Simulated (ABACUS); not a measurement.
Runs of ABACUS 3.10.1 on HgS. It takes space group P3_221 (No. 154, trigonal). Conventional cell: a = 4.145 Å, b = 4.145 Å, c = 9.496 Å, α = 90.00°, β = 90.00°, γ = 120.00°. Hg (site symmetry 2) has 2 S at 2.37 Å as nearest neighbours. Around S (site symmetry 2) lie 2 Hg at 2.37 Å. Measurements of this composition are mostly on another form, of space group No. 152.

| task | level | potentials or basis | k mesh | cutoff (eV) | radial cutoff of the potentials (pseudo_rcut) | threshold of the eigensolver | path | points for each segment of the path | symmetry key | gap on the mesh (eV) | pressure (GPa) | V0 of scaled cells (Å³/atom) | B0 (GPa) | largest force (eV/Å) |
| --- | --- | --- | --- | --- | --- | --- | --- | --- | --- | --- | --- | --- | --- | --- |
| single point | LDA | GBRV ultrasoft 1.5 LDA, plane waves | 6 × 6 × 2 | 544 | 10 bohr | - | - | - | 1 | 1.34 | -1.6 | - | - | 0.07 |
| equation of state | LDA | GBRV ultrasoft 1.5 LDA, plane waves | 6 × 6 × 2 | 544 | 10 bohr | - | - | - | 1 | - | - | 23.03 | (a) | - |
| equation of state | PBEsol | SPMS ONCV 1.0 PBE, plane waves | 6 × 6 × 2 | 898 | 7 bohr | - | - | - | 1 | - | - | 23.71 | 66 | - |
| single point | PBEsol | SPMS ONCV 1.0 PBE, plane waves | 6 × 6 × 2 | 898 | 7 bohr | - | - | - | 1 | (b) | 0.5 | - | - | (c) |

Alike in all rows: no spin polarisation; cell as given; smearing fermi-dirac 0.05 eV.

Problem. Estimate the missing entries.

Solution. (a) 74; (b) 1.37; (c) 0.17.

Caveats: spin-orbit coupling is left out, which moves the levels of the heavy elements (some runs); the cell was scaled at fixed shape and fractional positions, which overstates the stiffness of a crystal with free parameters, most of all of layers and chains (some runs); the potentials were made for another functional, which shifts forces and pressure (some runs).

A k mesh can miss the band edges, and the runs leave out spin-orbit coupling on Hg.

The runs don't all hold the same shells in valence.

Wall times with 6 atoms in the input: PBEsol band structure, 1.9 min; LDA band structure, 2.8 min; PBEsol equation of state, 5.8 min; LDA equation of state, 10 min. They ran on 4 MPI ranks of Intel Xeon at 2.5 GHz (Skylake/Cascade Lake). Launch command of the longest: `OMP_NUM_THREADS=1 mpirun -np 4 abacus > log`. This isn't a like-for-like benchmark. The hosts were shared with other jobs.
